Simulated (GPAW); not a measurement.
# PtS (P4_2/mmc) in GPAW: further runs

One crystal, PtS, is run at these levels: PBE, LDA+U; tasks: single point.

All numbers are computed with GPAW 26.7.0; they aren't measurements. Logs are shortened: lines on timing, memory, paths and dates and some standing lists are left out, and cuts for length are marked. The log counts tension as positive stress, the text compression.

## (1) The structure

The structure is tetragonal, space group P4_2/mmc (No. 131). The conventional cell has a = 3.494 Å, b = 3.494 Å, c = 6.116 Å, α = 90.00°, β = 90.00°, γ = 90.00°. Pt (site symmetry mmm) is surrounded by 4 S at 2.32 Å. S (site symmetry -4m2) has 4 Pt at 2.32 Å as nearest neighbours.

The cell comes from a database or a generator and needn't be the stable form of this composition.

## (2) Single point, PBE

run.py

```python
from ase.dft.bandgap import bandgap
from ase.io import read, write
from ase.units import GPa
from gpaw import GPAW, PW

atoms = read('POSCAR')

calc = GPAW(mode=PW(500),
            xc='PBE',
            kpts={'size': (6, 6, 3), 'gamma': True},
            occupations={'name': 'fermi-dirac', 'width': 0.05},
            nbands=39,
            maxiter=120,
            txt='gpaw.txt')
atoms.calc = calc
energy = atoms.get_potential_energy()
forces = atoms.get_forces()
stress = atoms.get_stress()
calc.write('gs.gpw')
write('result.traj', atoms)
print(f'Energy: {energy:.6f} eV')
print('Forces (eV/A):')
print(forces.round(4))
print('Stress (GPa):', (stress / GPa).round(3))
print('Fermi level:', round(calc.get_fermi_level(), 4), 'eV')
print(f'Gap: {bandgap(calc)[0]:.4f} eV, direct: {bandgap(calc, direct=True)[0]:.4f} eV')
```

POSCAR

```
PtS
1.0
    3.4944617300      0.0000000000      0.0000000000
    0.0000000000      3.4944617300      0.0000000000
    0.0000000000      0.0000000000      6.1162938900
Pt S
2 2
Direct
    0.0000000000      0.5000000000      0.0000000000
    0.5000000000      0.0000000000      0.5000000000
    0.0000000000      0.0000000000      0.2500000000
    0.0000000000      0.0000000000      0.7500000000
```

Potentials or basis: GPAW PAW data sets (gpaw-data 1.2.1), pw.

Run with:

```
$ OMP_NUM_THREADS=1 python run.py
```

gpaw.txt:

```text
__  _  _
 | _ |_)|_||  |
 |__||  | ||/\| - 26.7.0

Input parameters:
  mode=PW(ecut=500.0),
  kpts=MonkhorstPack(size=(6, 6, 3), gamma=True),
  maxiter=120,
  nbands=39,
  occupations=Occupations(name='fermi-dirac', width=0.05),
  xc=XC(name='PBE')

Diagonalizing LCAO Hamiltonian
Converting LCAO to pw mode
   .--------.
  /|        |
 * |        |
 | |        |
 S |        |
 | |        |
 | | Pt     |
 | |        |
 S .--------.
 |Pt       /
 *--------*

Atoms  # Å, Bohr magnetons
|   | symbol |        x |        y |        z |    initial magnetic moments |
|---|--------|----------|----------|----------|-----------------------------|
| 0 |     Pt | 0.000000 | 1.747231 | 0.000000 | ( 0.0000,  0.0000,  0.0000) |
| 1 |     Pt | 1.747231 | 0.000000 | 3.058147 | ( 0.0000,  0.0000,  0.0000) |
| 2 |      S | 0.000000 | 0.000000 | 1.529073 | ( 0.0000,  0.0000,  0.0000) |
| 3 |      S | 0.000000 | 0.000000 | 4.587220 | ( 0.0000,  0.0000,  0.0000) |

Unit cell  # Å
| periodic |        x |        y |        z |  lengths |    angles |
|----------|----------|----------|----------|----------|-----------|
|      yes | 3.494462 | 0.000000 | 0.000000 | 3.494462 | 90.000000 |
|      yes | 0.000000 | 3.494462 | 0.000000 | 3.494462 | 90.000000 |
|      yes | 0.000000 | 0.000000 | 6.116294 | 6.116294 | 90.000000 |

Number of symmetries: 8
Symmetry operations  # r_c * U_cc + t_c -> r_c
|   | kind |            matrix            |
|---|------|------------------------------|
| 0 |  E   |  1, 0, 0,  0, 1, 0,  0, 0, 1 |
| 1 |  σ   |  1, 0, 0,  0, 1, 0,  0, 0,-1 |
| 2 |  σ   |  1, 0, 0,  0,-1, 0,  0, 0, 1 |
| 3 |  C2  |  1, 0, 0,  0,-1, 0,  0, 0,-1 |
| 4 |  σ   | -1, 0, 0,  0, 1, 0,  0, 0, 1 |
| 5 |  C2  | -1, 0, 0,  0, 1, 0,  0, 0,-1 |
| 6 |  C2  | -1, 0, 0,  0,-1, 0,  0, 0, 1 |
| 7 |  i   | -1, 0, 0,  0,-1, 0,  0, 0,-1 |

BZ-sampling:
  Number of BZ points: 108
  Number of IBZ points: 32

  Monkhorst-Pack size: [6, 6, 3]
  Monkhorst-Pack shift: [0.08333333333333333, 0.08333333333333333, 0.0]

K-points  # in reciprocal-cell coordinates
|     |                                coordinates |     weight |
|-----|--------------------------------------------|------------|
|   0 | (  0.00000000,   0.00000000,   0.00000000) | 0.00925926 |
|   1 | (  0.00000000,   0.00000000,   0.33333333) | 0.01851852 |
|   2 | (  0.00000000,   0.16666667,   0.00000000) | 0.01851852 |
|   3 | (  0.00000000,   0.16666667,   0.33333333) | 0.03703704 |
|   4 | (  0.00000000,   0.33333333,   0.00000000) | 0.01851852 |
|   5 | (  0.00000000,   0.33333333,   0.33333333) | 0.03703704 |
|   6 | (  0.00000000,   0.50000000,   0.00000000) | 0.00925926 |
|   7 | (  0.00000000,   0.50000000,   0.33333333) | 0.01851852 |
|   8 | (  0.16666667,   0.00000000,   0.00000000) | 0.01851852 |
|   9 | (  0.16666667,   0.00000000,   0.33333333) | 0.03703704 |
| ... |                                            |            |
|  31 | (  0.50000000,   0.50000000,   0.33333333) | 0.01851852 |

Plane wave coefficients: 1910
Cutoff: 500.0 eV

Spin-components: 1 (collinear spins)
Bands:           39
Projectors:      22
Spin-degeneracy: 2
Datatype:        complex128

Parallelization:
  kpt:    1
  domain: 1
  band:   1

Density:
  Valence electrons: 44.0
  Components: 1
  Grid points: [20 20 32]
  Charge: 0.0  # |e|

Potential:
  Grid points: [20 20 32]

species:
  Pt:
    name:    Platinum
    Z:       78.0
    valence: 16
    core:    62
    charge:  0.0  # [|e|]
    compensation charges:
      type: gauss
      rc: 0.41  # [Å]
      lmax: 2
    cutoffs:
      filter: 2.26  # [Å]
      core: 2.26  # [Å]
    projectors
    | kind |    occ | energy [eV] | rcut [Å] |
    |------|--------|-------------|----------|
    |   6s |  1.000 |      -5.628 |    1.307 |
    |   5p |  6.000 |     -56.051 |    1.371 |
    |   6p |  0.000 |      -0.845 |    1.371 |
    |   5d |  9.000 |      -6.153 |    1.307 |
    |    s |        |      21.583 |    1.307 |
    |    d |        |      21.058 |    1.307 |

    Using partial waves for Pt as LCAO basis

  S:
    name:    Sulfur
    Z:       16.0
    valence: 6
    core:    10
    charge:  0.0  # [|e|]
    compensation charges:
      type: gauss
      rc: 0.24  # [Å]
      lmax: 2
    cutoffs:
      filter: 1.77  # [Å]
      core: 1.66  # [Å]
    projectors
    | kind |    occ | energy [eV] | rcut [Å] |
    |------|--------|-------------|----------|
    |   3s |  2.000 |     -17.254 |    0.974 |
    |   3p |  4.000 |      -7.008 |    0.979 |
    |    s |        |       9.957 |    0.974 |
    |    p |        |      20.203 |    0.979 |
    |    d |        |       0.000 |    0.900 |

    Using partial waves for S as LCAO basis

Reference energy: -1022465.965330  # eV

eigensolver:
  PPCG
  Converge bands: occupied
  niter=2

density mixing:
  MSR1-Mixer
  Pratt-step length: 0.05
  Maximum mixing coefficient: 0.75
  Old densities: 10
  SVD Regularization: 0.005
  Good broyden scale: 1.0
  Trust region scale: 1.0
  Backstep threshold: 4.0
  History deletion threshold: 6.0
  Fourier metric: weight=20.0, sigma=0.015

occupation numbers:
  Fermi-Dirac:
    width: 0.0500  # eV

poisson solver:
  ecut: 4000.0  # eV

xc functional:
  name: PBE with 2 nearest neighbor stencil

convergence criteria:
- Maximum [total energy] change in last 3 cyles: 0.0005 eV / valence electron
- Maximum integral of absolute [dens]ity change: 0.0001 electrons / valence electron
- Maximum integral of absolute [eigenst]ate change: 4e-08 eV^2 / valence electron
maximum number of iterations: 120

SCF iterations
|iter     | |      energy | eigst |  dens |
|---------|-|-------------|-------|-------|
|iter:   1| |  -23.414455 | +0.58 |       |
|iter:   2| |  -23.565083 | -1.12 | -1.20 |
|iter:   3| |  -24.737453 | -0.94 | -1.21 |
|iter:   4| |  -22.743939 | -1.38 | -1.15 |
|iter:   5| |  -22.754128 | -2.68 | -1.85 |
|iter:   6| |  -22.708866 | -3.31 | -2.05 |
|iter:   7| |  -22.708976 | -4.24 | -2.64 |
|iter:   8| |  -22.709092c| -5.17 | -3.22 |
|iter:   9| |  -22.709114c| -6.02 | -3.72 |
|iter:  10| |  -22.709114c| -7.40 | -4.66c|
|iter:  11| |  -22.709114c| -7.54c| -5.03c|

Converged in 11 steps
Energy contributions relative to reference atoms: (reference = -1022465.965330)

Energy contributions:
  Kinetic:          -1.283984
  Coulomb:          -1.872160
  Zero:             -1.001635
  External:          0.000000
  Xc:              -18.551107
  Entropy:          -0.000455
  Spinorbit:         0.000000
  ----------------------------
  Free energy:     -22.709342
  Extrapolated:    -22.709114

dipole moment: (-34.330314, -34.330312, -20.942595)  # |e|*Ang

Fermi level: 7.589
Eigenvalues  # (at kpt = [0.000, 0.000, 0.000])
| band index |      eig [eV] | occ [0-2] |
|------------|---------------|-----------|
|          0 |       -45.456 |     2.000 |
|        ... |               |           |
|         14 |         4.634 |     2.000 |
|         15 |         4.634 |     2.000 |
|         16 |         5.196 |     2.000 |
|         17 |         5.196 |     2.000 |
|         18 |         5.229 |     2.000 |
|         19 |         5.483 |     2.000 |
[... 8 lines left out ...]
|         28 |        14.957 |     0.000 |
|         29 |        14.957 |     0.000 |
|        ... |               |           |
|         38 |        24.501 |     0.000 |

Gap: 0.381 eV
Transition (v -> c):
  (s=0, k=30, n=21, [0.50, 0.50, 0.00]) -> (s=0, k=30, n=22, [0.50, 0.50, 0.00])
No difference between direct/indirect transitions

Forces  # eV/Ang
|       x |       y |        z |
|---------|---------|----------|
| 0.00000 | 0.00000 |  0.00000 |  # Pt   0
| 0.00000 | 0.00000 |  0.00000 |  # Pt   1
| 0.00000 | 0.00000 | -0.00009 |  # S    2
| 0.00000 | 0.00000 |  0.00009 |  # S    3

Stress tensor  # eV/Ang^3
|         x |         y |         z |
|-----------|-----------|-----------|
| -0.017912 |  0.000000 |  0.000000 |
|  0.000000 | -0.017909 |  0.000000 |
|  0.000000 |  0.000000 | -0.018271 |

# Writing to gs.gpw (mode='')
```

It took 46 s on 1 thread of Arm Neoverse V1, shared host; peak memory 0.19 GiB.

What came out:

```yaml
Free_energy: -22.7093 eV
Pressure: 2.9 GPa
Band_gap_on_the_k_mesh: 0.38 eV, direct
```

Caveat: the cutoff is short for stress and forces, so pressures can be off by a GPa or more; spin-orbit coupling is left out, which moves the levels of the heavy elements; an odd mesh through Γ misses points on the zone boundary, where band edges often lie.

## (3) Single point, LDA+U

Edit run.py of step 2 so:

```diff
@@ -1,3 +1,4 @@
 from ase.dft.bandgap import bandgap
-from ase.io import read, write
+from ase.io import write
+from ase.spacegroup import crystal
 from ase.units import GPa
@@ -5,8 +6,16 @@
 
-atoms = read('POSCAR')
+# Pt 2c
+# S 2e
+atoms = crystal(['Pt', 'S'],
+                basis=[[0.0, 0.5, 0.0],
+                       [0.0, 0.0, 0.25]],
+                spacegroup=131, setting=1,  # P4_2/mmc
+                cellpar=[3.49446173, 3.49446173, 6.11629389, 90.0, 90.0, 90.0],
+                primitive_cell=True)
 
-calc = GPAW(mode=PW(500),
-            xc='PBE',
-            kpts={'size': (6, 6, 3), 'gamma': True},
+calc = GPAW(mode=PW(400),
+            xc='LDA',
+            kpts={'size': (6, 6, 4), 'gamma': True},
             occupations={'name': 'fermi-dirac', 'width': 0.05},
+            setups={'Pt': ':d,3.5'},
             nbands=39,
```

Potentials or basis: the program's PAW data sets (release 1.2.1) made for this functional, pw.

Run with:

```
$ OMP_NUM_THREADS=1 python run.py
```

It took 70 s on 1 thread of Arm Neoverse V1, shared host; peak memory 0.19 GiB.

The run converged, but some of its settings lie outside the range that counts as converged, so its numbers aren't taken as properties of the crystal.

What came out:

| Quantity | Value |
| --- | --- |
| Free energy | -24.4811 eV |
| Pressure | -7.4 GPa |
| Band gap on the k mesh | 1.24 eV, direct |

Caveat: the cutoff is short for stress and forces, so pressures can be off by a GPa or more; spin-orbit coupling is left out, which moves the levels of the heavy elements.
